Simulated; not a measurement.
## CuPd (Skaergaardite): the effect of functional

CuPd (Skaergaardite):

```
Pd Cu
1.0
     2.96795    0.00000    0.00000
     0.00000    2.96795    0.00000
     0.00000    0.00000    2.96795
Pd Cu
1 1
Direct
  0.50000 0.50000 0.50000
  0.00000 0.00000 0.00000
```

The cell isn't the ideal one: volume scaled by 0.98.

Alike in all runs:

| Item | Value |
| --- | --- |
| Program | unnamed code |
| Task | single point |
| Potentials or basis | all-electron LAPW, scalar-relativistic |
| Cutoff | 301 eV (chosen from the basis error) |
| Basis error allowed | 0.001 eV/atom |
| k mesh | 9 × 9 × 9 |
| Occupations | fermi-dirac, width 0.05 eV |
| Spin | no spin polarisation |

**Question.** One run gave: pressure -1.1 GPa. Which functional did it use?
A. LDA
B. PBEsol
C. r2SCAN

**Answer.** B.

```csv
functional,pressure (GPa)
LDA,-7.2
PBEsol,-1.1
r2SCAN,2.2
```

Timing: 3 timed runs behind this (inputs of 2 atoms) needed 7.1 to 9.7 s of wall time each, on one thread of Intel Xeon 6975P-C (Granite Rapids). The hosts were shared, and the program was a development build.
